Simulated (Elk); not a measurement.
# YCl (R-3m) in Elk: bands dos with TB-mBJ

Aim: the bands dos of YCl with TB-mBJ.

Everything below comes from runs of Elk 11.2.3 (patched build). Logs are shortened: lines on timing, memory, paths and dates and some standing lists are left out, and cuts for length are marked.

## 1. Starting point

Symmetry: R-3m, No. 166, trigonal system. The conventional cell has a = 3.752 Å, b = 3.752 Å, c = 27.525 Å, α = 90.00°, β = 90.00°, γ = 120.00°. Around Y (site symmetry 3m) lie 3 Cl at 2.75 Å. Cl (site symmetry 3m) has 3 Y at 2.75 Å as nearest neighbours.

## 2. Bands dos, TB-mBJ

The input, elk.in:

```
tasks
  0
  21
  10

xctype
  100 208 12

rgkmax
  8.0

gmaxvr
  14.0

lmaxapw
  10

lmaxo
  10

nrmtscf
  1.5

nempty
  8

epsengy
  1e-05

maxscl
  120

stype
  3

swidth
  0.001837466

mixtype
  1

beta0
  0.15

metagga
  .true.

wplot
  200 100 1
  -0.6 0.5

plot1d
  3 80
  0.0 0.0 0.0
  0.5 0.0 0.0
  0.5 0.1759586935 -0.1759586935

sppath
  './'

avec
  3.54540966872 2.04694322655 17.33823719344
  -3.54540966872 2.04694322655 17.33823719344
  0.00000000000 -4.09388645328 17.33823719344

atoms
  2
  'Y.in'
  2
  0.7831700000 0.7831700000 0.7831700000   0.000 0.000 0.000
  0.2168300000 0.2168300000 0.2168300000   0.000 0.000 0.000
  'Cl.in'
  2
  0.6117000000 0.6117000000 0.6117000000   0.000 0.000 0.000
  0.3883000000 0.3883000000 0.3883000000   0.000 0.000 0.000

ngridk
  8 8 8
```

The input, Y.in:

```
 'Y'                                        : spsymb
 'yttrium'                                  : spname
  -39.0000                                  : spzn
   162065.4503                              : spmass
  0.320256E-06    2.6000    59.8285    600    : rminsp, rmt, rmaxsp, nrmt
  14                                        : nstsp
   1   0   1   2.00000  T                   : nsp, lsp, ksp, occsp, spcore
   2   0   1   2.00000  T
   2   1   1   2.00000  T
   2   1   2   4.00000  T
   3   0   1   2.00000  T
   3   1   1   2.00000  T
   3   1   2   4.00000  T
   3   2   2   4.00000  T
   3   2   3   6.00000  T
   4   0   1   2.00000  F
   4   1   1   2.00000  F
   4   1   2   4.00000  F
   4   2   2   1.00000  F
   5   0   1   2.00000  F
   1                                        : apword
    0.1500   0  F                           : apwe0, apwdm, apwve
   0                                        : nlx
   5                                        : nlorb
   0   2                                    : lorbl, lorbord
    0.1500   0  F                           : lorbe0, lorbdm, lorbve
    0.1500   1  F
   1   2                                    : lorbl, lorbord
    0.1500   0  F                           : lorbe0, lorbdm, lorbve
    0.1500   1  F
   2   2                                    : lorbl, lorbord
    0.1500   0  F                           : lorbe0, lorbdm, lorbve
    0.1500   1  F
   0   2                                    : lorbl, lorbord
    0.1500   0  F                           : lorbe0, lorbdm, lorbve
   -1.7619   0  T
   1   2                                    : lorbl, lorbord
    0.1500   0  F                           : lorbe0, lorbdm, lorbve
   -1.0082   0  T
```

The input, Cl.in:

```
 'Cl'                                       : spsymb
 'chlorine'                                 : spname
  -17.0000                                  : spzn
   64626.86550                              : spmass
  0.485071E-06    2.2000    34.3879    400    : rminsp, rmt, rmaxsp, nrmt
   7                                        : nstsp
   1   0   1   2.00000  T                   : nsp, lsp, ksp, occsp, spcore
   2   0   1   2.00000  T
   2   1   1   2.00000  T
   2   1   2   4.00000  T
   3   0   1   2.00000  F
   3   1   1   2.00000  F
   3   1   2   3.00000  F
   1                                        : apword
    0.1500   0  F                           : apwe0, apwdm, apwve
   0                                        : nlx
  4    : nlorb
   0   2                                    : lorbl, lorbord
    0.1500   0  F                           : lorbe0, lorbdm, lorbve
    0.1500   1  F
   1   2                                    : lorbl, lorbord
    0.1500   0  F                           : lorbe0, lorbdm, lorbve
    0.1500   1  F
   0   2                                    : lorbl, lorbord
    0.1500   0  F                           : lorbe0, lorbdm, lorbve
   -0.7601   0  T
   2   2
    0.3000   0  F
    0.3000   1  F
```

Potentials or basis: APW+lo.

On the command line:

```
$ OMP_NUM_THREADS=4 elk
```

INFO.OUT:

```text
┌─────────────────────────┐
│ Elk code version 11.2.3 │
└─────────────────────────┘

All units are atomic (Hartree, Bohr, etc.)

┌─────────────────────────────────────────────────┐
│ Ground-state run starting from atomic densities │
└─────────────────────────────────────────────────┘

Lattice vectors :
   3.545409669       2.046943227       17.33823719
  -3.545409669       2.046943227       17.33823719
   0.000000000      -4.093886453       17.33823719

Reciprocal lattice vectors :
  0.8861014515      0.5115909116      0.1207963116
 -0.8861014515      0.5115909116      0.1207963116
 -0.1473826478E-16  -1.023181823      0.1207963116

Unit cell volume      :    754.9677712
Brillouin zone volume :   0.3285573542

Muffin-tin inner radius fraction :   0.1000000000E-01

Nuclei treated as point charges

Species : 1 (Y)
 parameters loaded from : Y.in
 name : yttrium
 nuclear charge    :   -39.00000000
 electronic charge :    39.00000000
 atomic mass :    162065.4503
 muffin-tin radius :    2.600000000
 number of radial points in muffin-tin :   1797
 inner part over the whole radius :   0.9972119356E-02
 number on inner part of muffin-tin    :   1187
 approximate nuclear radius :   0.8135895711E-04
 number of mesh points to nuclear radius :    424
 atomic positions (lattice), magnetic fields (Cartesian) :
  1 :   0.28317000  0.28317000  0.28317000    0.00000000  0.00000000  0.00000000
  2 :  -0.28317000 -0.28317000 -0.28317000    0.00000000  0.00000000  0.00000000

Species : 2 (Cl)
 parameters loaded from : Cl.in
 name : chlorine
 nuclear charge    :   -17.00000000
 electronic charge :    17.00000000
 atomic mass :    64626.86550
 muffin-tin radius :    2.200000000
 number of radial points in muffin-tin :   1197
 inner part over the whole radius :   0.9891773483E-02
 number on inner part of muffin-tin    :    785
 approximate nuclear radius :   0.6305718926E-04
 number of mesh points to nuclear radius :    263
 atomic positions (lattice), magnetic fields (Cartesian) :
  1 :   0.11170000  0.11170000  0.11170000    0.00000000  0.00000000  0.00000000
  2 :  -0.11170000 -0.11170000 -0.11170000    0.00000000  0.00000000  0.00000000

Total number of atoms per unit cell :    4
Total muffin-tin volume :    236.4488295
 ratio of muffin-tin to unit cell volume :   0.3131906268

Spin treatment :
 spin-unpolarised

Number of Bravais lattice symmetries :   12
Number of crystal symmetries         :   12
Crystal has inversion symmetry
Real symmetric eigensolver will be used

k-point grid :      8     8     8
k-point offset :    0.000000000       0.000000000       0.000000000
k-point set is reduced with full crystal symmetry group
Total number of k-points :       65

Muffin-tin radius times maximum |G+k| :    8.000000000
 using average radius
Maximum |G+k| for APW functions       :    3.333333333
Maximum (1/2)|G+k|²                   :    5.555555556
Maximum |G| for potential and density :    16.00000000
Constant for pseudocharge density :   10
 order of it for each species :   17  17
 order of it for pair densities of each species (exact exchange by exxq0 0: 21) :   15  11
Radial integration step length :    1

G-vector grid sizes :     96    96    96
Number of G-vectors :    52139

Maximum angular momentum used for
 APW functions            :   10
 outer part of muffin-tin :   10
 inner part of muffin-tin :    2

Total nuclear charge    :   -112.0000000
Total core charge       :    76.00000000
Total valence charge    :    36.00000000
Total excess charge     :    0.000000000
Total electronic charge :    112.0000000

Effective Wigner radius, rₛ :    1.171855133

Number of empty states         :     32
Total number of valence states :     51
Total number of core states    :     76

Third-order local-orbitals added for an l without core states : T
Total number of local-orbitals :     56

Using Libxc version 7.0.0
Exchange-correlation functional :    100   208    12
 mgga_x_tb09; lda_c_pw
 gradient requirement :    6
 meta-GGA
 potential-only functional

Smearing type :    3
 Fermi-Dirac
Smearing width :   0.1837466000E-02
Effective electronic temperature (K) :    580.2258717

Mixing type :    1
 Adaptive linear mixing

Kohn-Sham potential initialised from atomic data

┌──────────────────────────────┐
│ Self-consistent loop started │
└──────────────────────────────┘

┌─────────────────┐
│ Loop number : 1 │
└─────────────────┘

Energies :
 Fermi                       :    -0.32354655990884
 sum of occupied eigenvalues :     -4807.0682559663
 electron kinetic            :      8050.7721998494
 core electron kinetic       :      7858.5796238233
 Coulomb                     :     -15583.171322863
 Coulomb potential           :     -12168.576600371
 nuclear-nuclear             :     -771.50675812762
 electron-nuclear            :     -17470.353131262
 Madelung                    :     -9498.8830226775
 xc potential                :     -689.26385544508
 exchange                    :      0.0000000000000
 correlation                 :      0.0000000000000
 electron entropic           :    -0.29202009630524E-02
 total energy                :     -7532.4020432143

Density of states at Fermi energy :    257.0318281
 (states/Hartree/unit cell)

Estimated indirect band gap :   0.1543763602E-02
 from k-point 21 to k-point 32
Estimated direct band gap   :   0.5077535415E-02
 at k-point 32

Charges :
 core                        :    76.00000000
 valence                     :    36.00000000
 interstitial                :    2.911193990
 muffin-tins (core leakage)
  species : 1 (Y)
   atom 1                    :    37.66066419     (  0.1104060669E-05)
   atom 2                    :    37.66066419     (  0.1104060669E-05)
  species : 2 (Cl)
   atom 1                    :    16.88373882     (  0.4025864495E-05)
   atom 2                    :    16.88373882     (  0.4025864495E-05)
 total in muffin-tins        :    109.0888060
 total calculated charge     :    111.9999846
 total charge                :    112.0000000
 error                       :   0.1541585954E-04

Tran-Blaha '09 constant c :    1.394814363

┌─────────────────┐
│ Loop number : 2 │
└─────────────────┘

Energies :
 Fermi                       :    -0.11906401105944
 sum of occupied eigenvalues :     -4677.9223402422
 electron kinetic            :      7955.9016302531
 core electron kinetic       :      7791.6705789131
 Coulomb                     :     -15465.165363697
 Coulomb potential           :     -12136.618895505
 nuclear-nuclear             :     -771.50675812762
 electron-nuclear            :     -17264.731337248
 Madelung                    :     -9396.8559159444
 xc potential                :     -497.20507499075
 exchange                    :      0.0000000000000
 correlation                 :      0.0000000000000
 electron entropic           :    -0.34825328884102E-02
 total energy                :     -7509.2672159765

Density of states at Fermi energy :    350.4340011
 (states/Hartree/unit cell)

Estimated indirect band gap :   0.2900833849E-03
 from k-point 52 to k-point 23
Estimated direct band gap   :   0.2088871395E-02
 at k-point 25

Charges :
 core                        :    76.00000000
 valence                     :    36.00000000
 interstitial                :    5.336611347
 muffin-tins (core leakage)
  species : 1 (Y)
   atom 1                    :    37.11688913     (  0.3439822208E-05)
   atom 2                    :    37.11688913     (  0.3439822208E-05)
  species : 2 (Cl)
   atom 1                    :    16.21480520     (  0.7329072480E-05)
   atom 2                    :    16.21480520     (  0.7329072480E-05)
 total in muffin-tins        :    106.6633887
 total calculated charge     :    111.9999724
 total charge                :    112.0000000
 error                       :   0.2755082673E-04

Tran-Blaha '09 constant c :    1.268416795

RMS change in Kohn-Sham potential (target) :    193.4817029     (   1000000.000    )
Absolute change in total energy (target)   :    23.13482724     (  0.1000000000E-05)

[... 22 loops left out; their totals and residuals stand in TOTENERGY.OUT and RMSDVS.OUT ...]

┌──────────────────┐
│ Loop number : 25 │
└──────────────────┘

Energies :
 Fermi                       :     0.20285107431558
 sum of occupied eigenvalues :     -4542.0694260013
 electron kinetic            :      7921.8961557686
 core electron kinetic       :      7773.8026102673
 Coulomb                     :     -15340.301772382
 Coulomb potential           :     -12089.507045115
 nuclear-nuclear             :     -771.50675812762
 electron-nuclear            :     -17062.032275185
 Madelung                    :     -9295.5482498245
 xc potential                :     -374.45853665461
 exchange                    :      0.0000000000000
 correlation                 :      0.0000000000000
 electron entropic           :    -0.29384644433034E-02
 total energy                :     -7418.4085550780

Density of states at Fermi energy :    291.4612104
 (states/Hartree/unit cell)

Estimated indirect band gap :   0.8859890137E-03
 from k-point 22 to k-point 1
Estimated direct band gap   :   0.1370487638E-02
 at k-point 17

Charges :
 core                        :    76.00000000
 valence                     :    36.00000000
 interstitial                :    6.886791653
 muffin-tins (core leakage)
  species : 1 (Y)
   atom 1                    :    36.75165868     (  0.8020975525E-05)
   atom 2                    :    36.75165868     (  0.8020975525E-05)
  species : 2 (Cl)
   atom 1                    :    15.80494549     (  0.1439227287E-04)
   atom 2                    :    15.80494549     (  0.1439227287E-04)
 total in muffin-tins        :    105.1132083
 total calculated charge     :    111.9999493
 total charge                :    112.0000000
 error                       :   0.5065728024E-04

Tran-Blaha '09 constant c :    1.214486536

RMS change in Kohn-Sham potential (target) :   0.6077298138E-02 (   1000000.000    )
Absolute change in total energy (target)   :   0.4420571713E-06 (  0.1000000000E-05)

Convergence targets achieved

┌──────────────────┐
│ Loop number : 26 │
└──────────────────┘

Energies :
 Fermi                       :     0.20285105334094
 sum of occupied eigenvalues :     -4542.0694234005
 electron kinetic            :      7921.8961622280
 core electron kinetic       :      7773.8026201517
 Coulomb                     :     -15340.301779446
 Coulomb potential           :     -12089.507047325
 nuclear-nuclear             :     -771.50675812762
 electron-nuclear            :     -17062.032287875
 Madelung                    :     -9295.5482557834
 xc potential                :     -374.45853830373
 exchange                    :      0.0000000000000
 correlation                 :      0.0000000000000
 electron entropic           :    -0.29384639447302E-02
 total energy                :     -7418.4085556817

Density of states at Fermi energy :    291.4611566
 (states/Hartree/unit cell)

Estimated indirect band gap :   0.8859886134E-03
 from k-point 22 to k-point 1
Estimated direct band gap   :   0.1370508449E-02
 at k-point 17

Charges :
 core                        :    76.00000000
 valence                     :    36.00000000
 interstitial                :    6.886791524
 muffin-tins (core leakage)
  species : 1 (Y)
   atom 1                    :    36.75165859     (  0.8020976658E-05)
   atom 2                    :    36.75165859     (  0.8020976658E-05)
  species : 2 (Cl)
   atom 1                    :    15.80494565     (  0.1439227294E-04)
   atom 2                    :    15.80494565     (  0.1439227294E-04)
 total in muffin-tins        :    105.1132085
 total calculated charge     :    111.9999493
 total charge                :    112.0000000
 error                       :   0.5065728513E-04

Tran-Blaha '09 constant c :    1.214486626

┌──────────────────────────────┐
│ Self-consistent loop stopped │
└──────────────────────────────┘

Wrote STATE.OUT
```

Run time: 17 min. Hardware: 4 threads of Intel Xeon Platinum 8259CL at 2.50GHz (Skylake/Cascade Lake), shared host; peak memory 0.93 GiB.

Results:

```yaml
Band_gap_along_the_path: none (metal or under the smearing width)
Density_of_states_at_the_Fermi_level: 10.71 states/eV per cell
```

Levels at the corners of the path, in eV from the Fermi level:
```tsv
point	band 15	band 16	band 17	band 18	band 19	band 20	band 21	band 22
Γ	-4.72	-4.72	-2.00	0.02	1.82	1.82	2.12	2.26
L	-5.09	-4.96	-0.50	-0.24	-0.03	1.34	2.48	4.30
B1	-5.11	-5.10	-0.38	-0.06	-0.05	2.56	2.68	3.11
```

States per cell in windows of 1 eV (zero at the Fermi level; states under -8 eV left out):
| from (eV) | total | Y1_d | Y2_d | Cl3_p | Cl4_p | Cl3_d | Cl4_d |
| --- | --- | --- | --- | --- | --- | --- | --- |
| -8.0 | 0.00 | 0.00 | 0.00 | 0.00 | 0.00 | 0.00 | 0.00 |
| -7.0 | 1.70 | 0.02 | 0.02 | 0.52 | 0.52 | 0.00 | 0.00 |
| -6.0 | 7.46 | 0.10 | 0.10 | 2.45 | 2.45 | 0.01 | 0.01 |
| -5.0 | 2.84 | 0.05 | 0.05 | 0.99 | 0.99 | 0.00 | 0.00 |
| -4.0 | 0.00 | 0.00 | 0.00 | 0.00 | 0.00 | 0.00 | 0.00 |
| -3.0 | 0.00 | 0.00 | 0.00 | 0.00 | 0.00 | 0.00 | 0.00 |
| -2.0 | 0.92 | 0.03 | 0.03 | 0.04 | 0.04 | 0.00 | 0.00 |
| -1.0 | 3.12 | 0.49 | 0.49 | 0.05 | 0.05 | 0.01 | 0.01 |
| 0.0 | 1.70 | 0.34 | 0.34 | 0.02 | 0.02 | 0.01 | 0.01 |
| 1.0 | 1.65 | 0.46 | 0.46 | 0.02 | 0.02 | 0.02 | 0.02 |
| 2.0 | 4.44 | 1.29 | 1.29 | 0.09 | 0.09 | 0.05 | 0.05 |
| 3.0 | 3.62 | 1.15 | 1.15 | 0.07 | 0.07 | 0.04 | 0.04 |
| 4.0 | 5.74 | 1.90 | 1.90 | 0.10 | 0.10 | 0.09 | 0.09 |
| 5.0 | 2.39 | 0.38 | 0.38 | 0.07 | 0.07 | 0.07 | 0.07 |
| 6.0 | 2.13 | 0.21 | 0.21 | 0.04 | 0.04 | 0.10 | 0.10 |
| 7.0 | 2.40 | 0.16 | 0.16 | 0.04 | 0.04 | 0.18 | 0.18 |

Caveat: this is a model potential without an energy functional, so only levels have meaning.
